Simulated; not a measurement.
InF3:

```
In F
1.0
     2.60214    1.50235    4.90751
    -2.60214    1.50235    4.90751
     0.00000   -3.00469    4.90751
In F
2 6
Direct
  0.50000 0.50000 0.50000
  0.00000 0.00000 0.00000
  0.60429 0.89571 0.25000
  0.10429 0.75000 0.39571
  0.75000 0.39571 0.10429
  0.39571 0.10429 0.75000
  0.25000 0.60429 0.89571
  0.89571 0.25000 0.60429
```

The cell comes from a database or a generator and needn't be the stable form of this composition.

```yaml
Program: an electronic-structure code
Task: relaxation of cell and atoms
Functional: PBEsol
Potentials_or_basis: built-in PAW
Cutoff: "420 eV (not typed: the program's choice for these potentials)"
k_mesh: 6 × 6 × 6
Occupations: fermi-dirac, width 0.05 eV
Spin: no spin polarisation
```

At the start: volume 14.39 Å³/atom.

Task: How do energy, volume and symmetry change on relaxing?

Result: It ends after 11 steps and the volume is 15.21 Å³/atom (+5.7 %); space group R-3c (No. 167, to 0.05 Å).

Step by step:
```tsv
step	energy change (eV)	largest force (eV/Å)	volume (Å³)
1	0.0000	0.0399	115.11
2	0.0000	0.0371	116.64
3	0.0035	0.0149	118.41
4	0.0037	0.0012	118.51
5	-0.0157	0.0007	118.51
6	-0.0115	0.0030	120.04
7	-0.0194	0.0029	120.04
8	-0.0160	0.0011	121.01
9	-0.0206	0.0010	121.01
10	-0.0179	0.0005	121.69
11	-0.0207	0.0004	121.69
```

Final structure:
```
In F
1.0
     2.69520    1.55608    4.83594
    -2.69520    1.55608    4.83594
     0.00000   -3.11215    4.83594
In F
2 6
Direct
  0.50000 0.50000 0.50000
  0.00000 0.00000 0.00000
  0.62632 0.87368 0.25000
  0.12632 0.75000 0.37368
  0.75000 0.37368 0.12632
  0.37368 0.12632 0.75000
  0.25000 0.62632 0.87368
  0.87368 0.25000 0.62632
```

Caveat: the plane-wave basis is chosen anew once the cell has moved, so the energies of steps on either side of that aren't comparable; the pressure holds a Pulay correction of +0.7 GPa for the finite cutoff; the PAW data sets come from PBE, with cores solved anew for the run's functional, which leaves a small shift of forces and pressure.

Cost: the PBEsol cell relaxation behind this (8 atoms in its input) took 35 s of wall time on 4 threads of Arm Neoverse V1, with a peak memory of 0.53 GiB. Command: `dft run input.yaml --threads 4 --pin off --max-ram 11264MiB --backend cpu --events-out ev --progress --plain --runs-dir out`. The host was shared, so the time is rough. The program was a development build.
